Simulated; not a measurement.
A plane-wave DFT run (scalar-relativistic PAW potentials unless the input names others): input and command.

```yaml
crystal:
  lattice:
    - [0.0, -4.9317636263, 3.3016836803]
    - [-4.9317636263, 0.0, 3.3016836803]
    - [-4.9317636263, -4.9317636263, -3.3016836803]
  atoms:
    - { symbol: Zr, position: [0.3214046357, 0.3431298423, 0.6611890348] }
    - { symbol: Zr, position: [0.6862040622, 0.6779719696, 0.3338517] }
    - { symbol: Zr, position: [0.0012423914, 0.0089581869, 0.0017086101] }
    - { symbol: Zr, position: [0.3428489659, 0.3151869433, 0.1569344916] }
    - { symbol: Zr, position: [0.6511424587, 0.6722697513, 0.8300862291] }
    - { symbol: Zr, position: [0.0055367443, 0.9964218711, 0.5084733715] }
    - { symbol: O, position: [0.3679076896, 0.9566638828, 0.3617475916] }
    - { symbol: O, position: [0.696784718, 0.3173771082, 0.9917490226] }
    - { symbol: O, position: [0.0254665311, 0.6416598116, 0.6465568786] }
    - { symbol: O, position: [0.4079243285, 0.4023675279, 0.37922245] }
    - { symbol: O, position: [0.7655141134, 0.7652610072, 0.0528988703] }
    - { symbol: O, position: [0.0732756875, 0.1435536042, 0.6995586455] }
    - { symbol: O, position: [0.2733974679, 0.1688342426, 0.9859082819] }
    - { symbol: O, position: [0.5399078477, 0.5661431772, 0.641313273] }
    - { symbol: O, position: [0.900000569, 0.9112694966, 0.2840201706] }
    - { symbol: O, position: [0.9590888714, 0.3562376703, 0.3217436272] }
    - { symbol: O, position: [0.2943105944, 0.6549663696, 0.9831883045] }
    - { symbol: O, position: [0.6486453013, 0.0361921516, 0.6963187215] }
basis:
  ecutwfc: 420
kpoints:
  mp_grid: { grid: [4, 4, 4] }
hamiltonian:
  xc: pbe96
scf:
  occupations: { method: fermi_dirac, width: 0.1034 }
  max_iter: 100
output:
  forces: true
  eigenvalues: true
  stress: true
```

```bash
dft run input.yaml --threads 4 --pin off --max-ram 5120MiB --backend cpu --events-out ev --progress --plain --runs-dir out
```

Question: Will this input run?

Answer: The program refuses it, because of an unknown functional (hamiltonian.xc: "pbe" → "pbe96"). With the sound run's settings it is accepted.

Abridged log:
```
Error: YAML parse error: error: line 30 column 7: hamiltonian.xc: unknown variant `pbe96`, expected one of `lda`, `lda-pw`, `pw92`, `pbe`, `pbesol`, `rpbe`, `revpbe`, `blyp`, `pbe0`, `revpbe0`, `b3lyp`, `b3lyp5`, `hse06`, `wpbeh`, `hiss`, `lc_wpbe`, `cam_b3lyp`, `hf`, `r2scan`, `r2scanh`, `r2scan0`, `r2scan50`
  --> <input>:30:7
   |
28 |   mp_grid: { grid: [4, 4, 4] }
29 | hamiltonian:
30 |   xc: pbe96
   |       ^ hamiltonian.xc: unknown variant `pbe96`, expected one of `lda`, `lda-pw`, `pw92`, `pbe`, `pbesol`, `rpbe`, `revpbe`, `blyp`, `pbe0`, `revpbe0`, `b3lyp`, `b3lyp5`, `hse06`, `wpbeh`, `hiss`, `lc_wpbe`, `cam_b3lyp`, `hf`, `r2scan`, `r2scanh`, `r2scan0`, `r2scan50`
31 | scf:
32 |   occupations: { method: fermi_dirac, width: 0.1034 }
   |
```